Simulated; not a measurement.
Crystal: NiTe2 (Melonite).

```
CELL_PARAMETERS angstrom
3.86100 0.00000 0.00000
-1.93050 3.34372 0.00000
0.00000 0.00000 5.29700
ATOMIC_POSITIONS crystal
Te 0.66667 0.33333 0.75000
Te 0.33333 0.66667 0.25000
Ni 0.00000 0.00000 0.00000
```

- Program: an electronic-structure code
- Task: relaxation of cell and atoms
- Functional: LDA
- Potentials or basis: built-in PAW
- Cutoff: 420 eV (not typed: the program's choice for these potentials)
- k mesh: 8 × 8 × 5
- Occupations: fermi-dirac, width 0.05 eV
- Spin: collinear spin, ferromagnetic start
- Starting moments: [0.0, 0.0, 1.0] μB

At the start: volume 22.79 Å³/atom.

Q: Where does the relaxation end?

A: It ends after 6 steps and the volume is 21.23 Å³/atom (-6.9 %); space group P-3m1 (No. 164, to 0.05 Å); moment 0.00 μB per cell.

The path:
```tsv
step	energy change (eV)	largest force (eV/Å)	volume (Å³)
1	0.0000	0.3718	68.38
2	-0.0559	0.0079	61.34
3	-0.0762	0.1070	64.40
4	-0.0793	0.0058	63.85
5	-0.0795	0.0061	63.69
6	-0.0779	0.0065	63.69
```

Final structure:
```cif
data_structure
_symmetry_space_group_name_H-M 'P 1'
_symmetry_Int_Tables_number 1
_cell_length_a 3.8046
_cell_length_b 3.8046
_cell_length_c 5.0808
_cell_angle_alpha 90.000
_cell_angle_beta 90.000
_cell_angle_gamma 120.000
_cell_volume 63.69
loop_
_atom_site_label
_atom_site_type_symbol
_atom_site_fract_x
_atom_site_fract_y
_atom_site_fract_z
_atom_site_occupancy
Te1 Te 0.66667 0.33333 0.74728 1
Te2 Te 0.33333 0.66667 0.25272 1
Ni1 Ni 0.00000 0.00000 0.00000 1
```

Caveat: the plane-wave basis is chosen anew once the cell has moved, so the energies of steps on either side of that aren't comparable; the PAW data sets come from PBE, with cores solved anew for the run's functional, which leaves a small shift of forces and pressure; the starting moments weren't kept.

The LDA cell relaxation behind this (3 atoms in its input) took 10 s on 2 threads of AMD EPYC 9R45 (Zen 5), with a peak memory of 0.52 GiB. Command: `dft run input.yaml --threads 2 --pin off --max-ram 5632MiB --backend cpu --events-out ev --progress --plain --runs-dir out`. The host was shared, and the program was a development build.
